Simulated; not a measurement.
# Relaxation of TiPd

These are results of an electronic-structure code, DFT PBEsol, scalar-relativistic, plane waves, PAW, not measurements. Run with 420 eV cutoff, 16×16×16 k-mesh, Gaussian smearing of 0.10 eV, no spin polarisation.

What was changed: biaxial strain in the a-b plane, c and atoms relaxed: -3.0 %.

Command:

```bash
dft run input.yaml --threads 1 --pin off --max-ram 2560MiB --backend cpu --events-out ev --progress --plain --runs-dir out
```

Input:

```yaml
crystal:
  lattice:
    - [3.037939714, 0.0, 0.0]
    - [0.0, 3.037939714, 0.0]
    - [0.0, 0.0, 3.1882707514]
  atoms:
    - { symbol: Ti, position: [0.5, 0.5, 0.5] }
    - { symbol: Pd, position: [0.0, 0.0, 0.0] }
basis:
  ecutwfc: 420
kpoints:
  mp_grid: { grid: [16, 16, 16] }
hamiltonian:
  xc: pbesol
scf:
  occupations: { method: gaussian, width: 0.1 }
output:
  forces: true
  stress: true
  eigenvalues: true
  write_density: true
  write_potential: true
  elf: true
  volumetric_format: npy
relax:
  adjacent_minimum: "off"
  f_tol: 0.008
  max_steps: 40
  cell: { stress_tol: 0.015, fix: [a, b, gamma] }
```

F is the free energy. Steps run on the plane waves of an earlier cell, but the last one, and at times one on the way, on a freshly chosen basis, so a repeated geometry can differ a little in energy. The held parts of the cell keep their stress, so P needn't end at zero.

Steps:

| step | F − F(1) (eV) | largest force component (eV/Å) | V (Å³/atom) | P (GPa) |
| --- | --- | --- | --- | --- |
| 1 | 0.0000 | 0.000 | 14.712 | 7.91 |
| 2 | -0.0447 | 0.000 | 15.430 | -1.29 |
| 3 | -0.0451 | 0.000 | 15.503 | -2.13 |
| 4 | -0.0451 | 0.000 | 15.511 | -2.22 |
| 5 | -0.0456 | 0.000 | 15.511 | -2.18 |
| 6 | -0.0456 | 0.000 | 15.519 | -2.27 |
| 7 | -0.0456 | 0.000 | 15.519 | -2.27 |

Relaxed structure:

```
CELL_PARAMETERS angstrom
3.03794 0.00000 0.00000
0.00000 3.03794 0.00000
0.00000 0.00000 3.36302
ATOMIC_POSITIONS crystal
Ti 0.50000 0.50000 0.50000
Pd 0.00000 0.00000 0.00000
```

The structure is tetragonal, space group P4/mmm (No. 123). Conventional cell: a = 3.038 Å, b = 3.038 Å, c = 3.363 Å, α = 90.00°, β = 90.00°, γ = 90.00°. Around Ti (site symmetry 4/mmm) lie 8 Pd at 2.73 Å and 4 Ti at 3.04 Å. Pd (site symmetry 4/mmm) is surrounded by 8 Ti at 2.73 Å and 4 Pd at 3.04 Å.

The run converged. Time: 27 s on 1 thread of AMD EPYC 9R45 96-Core Processor (Zen 5) (shared host), peak memory 0.66 GiB.